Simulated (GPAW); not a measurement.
Runs of GPAW 26.7.0 on Ag3Au. Symmetry: Pm-3m, No. 221, cubic system. Conventional cell: a = 4.111 Å, b = 4.111 Å, c = 4.111 Å, α = 90.00°, β = 90.00°, γ = 90.00°. Au (site symmetry m-3m) is surrounded by 12 Ag at 2.91 Å. Ag (site symmetry 4/mmm) is surrounded by 4 Au at 2.91 Å and 8 Ag at 2.91 Å. The cell comes from a database or a generator and needn't be the stable form of this composition.

```csv
task,level,spin,cell,k mesh,band path,band points,optimizer,fmax,max steps,gap on the mesh (eV),pressure (GPa),relaxed volume (Å³/atom)
band structure,PBEsol,off,as given,7 × 7 × 7,"GXMGRX,MR",100,-,-,-,-,-4.2,-
relaxation of cell and atoms,PBEsol+D3,off,relaxed,6 × 6 × 6,-,-,BFGS,0.02 eV/Å,60,none,-0.2,16.23
relaxation of cell and atoms,PBEsol,off,relaxed,6 × 6 × 6,-,-,BFGS,0.02 eV/Å,60,none,0.0,(b)
relaxation of cell and atoms,PBEsol+D3(BJ)+ATM,off,relaxed,6 × 6 × 6,-,-,BFGS,0.02 eV/Å,60,none,-0.1,16.28
relaxation of cell and atoms,PBEsol+D4,off,relaxed,6 × 6 × 6,-,-,BFGS,0.02 eV/Å,60,none,-0.1,16.39
relaxation of cell and atoms,PBEsol+D3(BJ),off,relaxed,6 × 6 × 6,-,-,BFGS,0.02 eV/Å,60,none,0.0,(a)
band structure,PBEsol,"SOC, no magnetisation",as given,7 × 7 × 7,"GXMGRX,MR",100,-,-,-,-,-4.2,-
```

Alike in all rows: potentials or basis PAW data sets generated in the run's folder for this functional, pw; cutoff (eV) 600; smearing fermi-dirac 0.05 eV.

Q: Estimate the missing entries.

A: (a) 16.11; (b) 16.78.

Caveats: with these Cu and Au data sets, volumes or pressures lay over 1.5 % or 2 GPa off other programs in two to four cells of ten; the real-space grid changes only in steps as the cell moves (some runs); pairwise dispersion overbinds metals, which lowers pressure and volume (some runs); spin-orbit coupling is left out, which moves the levels of the heavy elements (some runs); spin-orbit coupling was added after a scalar SCF, so levels and gaps hold it while energy, forces, pressure and moments don't (some runs); this program's spin-orbit splittings come out too wide for heavy elements (some runs).

A k mesh can miss the band edges, and rows without SOC leave out spin-orbit coupling on Ag, Au.

A gap of «none» marks a metal or a gap under the smearing width.

Run times: 7 timed runs behind this (inputs of 4 atoms) took 2.7 to 3.4 min of wall time each (median 2.8 min), on one thread of Arm Neoverse V2 or Intel Xeon Platinum 8259CL (Skylake/Cascade Lake). For example: PBEsol cell relaxation, 2.7 min; PBEsol+D3 cell relaxation, 2.8 min; PBEsol+D4 cell relaxation, 2.8 min; PBEsol band structure (2 runs), 3.2 to 3.3 min each; PBEsol+D3(BJ) cell relaxation, 3.4 min. This isn't a like-for-like benchmark. The hosts were shared with other jobs.
